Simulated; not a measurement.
Contact densities of CuCl against volume

```
Cu Cl
1.0
     3.91000    0.00000    0.00000
    -1.95500    3.38616    0.00000
     0.00000    0.00000    6.42000
Cu Cl
2 2
Direct
  0.33333 0.66667 0.00000
  0.66667 0.33333 0.50000
  0.33333 0.66667 0.38500
  0.66667 0.33333 0.88500
```

Atoms are numbered in the order listed.

Conventional cell: a = 3.910 Å, b = 3.910 Å, c = 6.420 Å, α = 90.00°, β = 90.00°, γ = 120.00°. Cu (atom 1) has 4 Cl at 2.38 to 2.47 Å as nearest neighbours. Around Cl (atom 3) lie 4 Cu at 2.38 to 2.47 Å.

The cell is COD entry 9008865, as deposited and not checked against the literature; nothing was relaxed.

These are results of DFT, PBE, all-electron PAW with datasets made for the crystal, scalar-relativistic, not measurements.

The runs use a Γ-centred 12×12×7 k mesh, Fermi–Dirac smearing of 0.03 eV, cutoff 280 eV (chosen by the program for this cell), no spin polarisation.

The contact density is the mean electron density over the nuclear volume; its changes follow the s electrons' response to bonding and compression. Changes below are taken from the unscaled cell, where it is 147605 e/Å³ at Cu1, 24119.9 e/Å³ at Cl3.

Volumes at which the program chose other datasets or cutoffs are left out.

The datasets are made afresh for each cell, so very small changes are uncertain.

(1) Does compression raise or lower the contact density at Cl3?

(2) Tabulate the changes with volume.

Answers

(1) It lowers it, by 0.55 e/Å³ over the whole range.

(2) 
| V/V(cell) | P (GPa) | Δρ(0) Cu1 (e/Å³) | Δρ(0) Cl3 (e/Å³) | Vzz Cu1 (10²¹ V/m²) | Vzz Cl3 (10²¹ V/m²) |
| --- | --- | --- | --- | --- | --- |
| 0.9800 | -1.7 | 0.66 | -0.15 | 0.97 | -1.01 |
| 0.9900 | -2.0 | 0.33 | -0.07 | 0.95 | -1.03 |
| 1.0000 | -2.4 | 0.00 | 0.00 | 0.94 | -1.04 |
| 1.0100 | -2.8 | -0.32 | 0.07 | 0.92 | -1.06 |
| 1.0200 | -3.1 | -0.64 | 0.14 | 0.91 | -1.07 |
| 1.0400 | -3.7 | -1.25 | 0.27 | 0.88 | -1.10 |
| 1.0600 | -4.2 | -1.83 | 0.40 | 0.86 | -1.13 |

Time and hardware: 7 timed runs behind this (inputs of 4 atoms) took 22 to 76 s of wall time each (median 33 s), on one thread of various Arm Neoverse and Intel Xeon processors. Launch command: `dft run input.yaml --threads 1 --pin off --max-ram 6144MiB --backend cpu --events-out ev --progress --plain --runs-dir out`. The hosts were shared, so the times are rough. The program was a development build.
